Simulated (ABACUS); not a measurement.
A run of ABACUS 3.10.1 is set up as follows.

Contents of run_abacus.py:

```python
"""ABACUS run from a structure file: ASE reads it, the script writes STRU, KPT and INPUT."""
import re
import subprocess
import spglib
from ase import Atoms
from ase.io import read
from ase.units import Bohr

atoms = read("Fe.cif")
cell, frac, numbers = spglib.standardize_cell((atoms.cell[:], atoms.get_scaled_positions(), atoms.numbers), to_primitive=True, symprec=1e-4)
atoms = Atoms(numbers=numbers, cell=cell, scaled_positions=frac, pbc=True)  # the primitive cell
atoms = atoms[(-atoms.numbers).argsort(kind="stable")]  # ABACUS lists atoms element by element
pseudo = {'Fe': 'Fe.upf'}
orbital = {}
magmoms = [3.0]
kmesh = [9, 9, 10]
params = {
    'suffix': 'Fe',
    'calculation': 'scf',
    'basis_type': 'pw',
    'pseudo_dir': './',
    'symmetry': 1,
    'dft_functional': 'pbe',
    'ecutwfc': 90,
    'pseudo_rcut': 7,
    'nspin': 2,
    'nbands': 14,
    'ks_solver': 'dav',
    'smearing_method': 'fd',
    'smearing_sigma': 0.00367493,
    'scf_thr': 1e-08,
    'scf_nmax': 100,
    'mixing_type': 'broyden',
    'mixing_beta': 0.4,
    'cal_force': 1,
    'cal_stress': 1,
    'out_chg': 1,
    'out_pot': 2,
    'out_elf': 1,
}

symbols = atoms.get_chemical_symbols()
elements = list(dict.fromkeys(symbols))
lines = ["ATOMIC_SPECIES"] + [f"{e} {atoms.get_masses()[symbols.index(e)]:.4f} {pseudo[e]}" for e in elements]
if orbital:
    lines += ["", "NUMERICAL_ORBITAL"] + [orbital[e] for e in elements]
lines += ["", "LATTICE_CONSTANT", f"{1 / Bohr:.10f}", "", "LATTICE_VECTORS"]
lines += [" ".join(f"{x:.10f}" for x in v) for v in atoms.cell]
lines += ["", "ATOMIC_POSITIONS", "Direct"]
for e in elements:
    lines += ["", e, "0.0", str(symbols.count(e))]
    for i, p in enumerate(atoms.get_scaled_positions(wrap=False)):
        if symbols[i] == e:
            mag = "" if magmoms is None else " mag " + " ".join(str(x) for x in (magmoms[i] if isinstance(magmoms[i], list) else [magmoms[i]]))
            lines.append(" ".join(f"{x:.10f}" for x in p) + " 1 1 1" + mag)
open("STRU", "w").write("\n".join(lines) + "\n")
open("KPT", "w").write("K_POINTS\n0\nGamma\n%d %d %d 0 0 0\n" % tuple(kmesh))
open("INPUT", "w").write("INPUT_PARAMETERS\n" + "".join(f"{k:<20s}{v}\n" for k, v in params.items()))

done = subprocess.run(['mpirun', '-np', '4', 'abacus'])
if done.returncode:
    raise SystemExit(done.returncode)
log = open("OUT.Fe/running_scf.log").read()
print("final energy (eV):", re.findall(r"FINAL_ETOT_IS (\S+)", log))
```

File Fe.cif:

```cif
data_Fe
_cell_length_a 3.03074852
_cell_length_b 3.93021032
_cell_length_c 2.45748228
_cell_angle_alpha 90.00000000
_cell_angle_beta 126.41455755
_cell_angle_gamma 90.00000000
_space_group_name_H-M_alt 'C2/m'
_space_group_name_Hall '-C 2y'
_space_group_IT_number 12
loop_
_space_group_symop_operation_xyz
'x,y,z'
'-x,-y,-z'
'-x,y,-z'
'x,-y,z'
'x+1/2,y+1/2,z'
'-x+1/2,-y+1/2,-z'
'-x+1/2,y+1/2,-z'
'x+1/2,-y+1/2,z'
loop_
_atom_site_label
_atom_site_type_symbol
_atom_site_symmetry_multiplicity
_atom_site_Wyckoff_symbol
_atom_site_fract_x
_atom_site_fract_y
_atom_site_fract_z
_atom_site_occupancy
Fe1 Fe 2 a 0.0000000000 0.0000000000 0.0000000000 1
```

Potentials or basis: PseudoDojo NC SR 0.4.1 PBE standard, plane waves.

Launch:

```sh
$ OMP_NUM_THREADS=1 python run_abacus.py > log
```

(1) Predict the absolute moment.

(2) Predict the pressure.

Results:

(1) 2.54 μB per cell.

(2) -2.7 GPa.

Cost: the PBE single point behind this took 52 s on 4 MPI ranks of Intel Xeon Platinum 8375C (Ice Lake). The host was shared with other jobs.
